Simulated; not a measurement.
# CaAs2Pd2 under changes of volume

One of the cells (18.995 Å³/atom); the others are scaled copies at fixed shape and fractional positions:

```
Pd As Ca
1.0
    -2.15490    2.15490    5.11336
     2.15490   -2.15490    5.11336
     2.15490    2.15490   -5.11336
Pd As Ca
2 2 1
Cartesian
  2.1549 0.0000 2.5567
  0.0000 2.1549 2.5567
  0.0000 0.0000 6.3432
  0.0000 0.0000 3.8836
  0.0000 0.0000 0.0000
```

The cell is a database's computed one.

| Quantity | Value |
| --- | --- |
| Program | unnamed code |
| Functional | PBE |
| Potentials or basis | built-in PAW |
| Cutoff | 420 eV (not typed: the program's choice for these potentials) |
| k mesh | 9 × 9 × 9 |
| Occupations | fermi-dirac, width 0.05 eV |
| Spin | no spin polarisation |

| volume (Å³/atom) | energy over the lowest point (meV/atom) | pressure (GPa) | largest force (eV/Å) |
| --- | --- | --- | --- |
| 17.856 | 41.75 | 9.5 | 0.343 |
| 18.236 | 22.73 | 6.7 | 0.217 |
| 18.616 | 9.86 | 4.2 | 0.103 |
| 18.995 | 2.49 | 2.1 | 0.001 |
| 19.375 | 0.00 | 0.1 | 0.095 |
| 19.755 | 1.84 | -1.6 | 0.183 |
| 20.135 | ? | ? | ? |

**Question.** What does the run at 20.135 Å³/atom give?

**Answer.** Energy over the lowest point 7.50 meV/atom; pressure -3.1 GPa; largest force 0.262 eV/Å.

Worked out: A Birch-Murnaghan fit of order 3 (a polynomial in V^(-2/3)) to the other rows has its minimum at 19.40 Å³/atom with B0 = V·E''(V) = 93 GPa and B' = 4.9 at fixed shape and positions, which overstates the stiffness. It gives 7.57 meV/atom at 20.135 Å³/atom, against the run's 7.50, and -dE/dV = -3.2 GPa, against -3.1.

Energies are extrapolated to zero smearing.

Timing: 7 timed runs behind this (PBE single point; inputs of 5 atoms) took 2.6 to 3.6 s of wall time each (median 2.8 s), on 2 threads of AMD EPYC 9B45 (Zen 5). Launch command: `dft run input.yaml --threads 2 --pin off --max-ram 5120MiB --backend cpu --events-out ev --progress --plain --runs-dir out`. The hosts were shared with other jobs. The program was a development build.
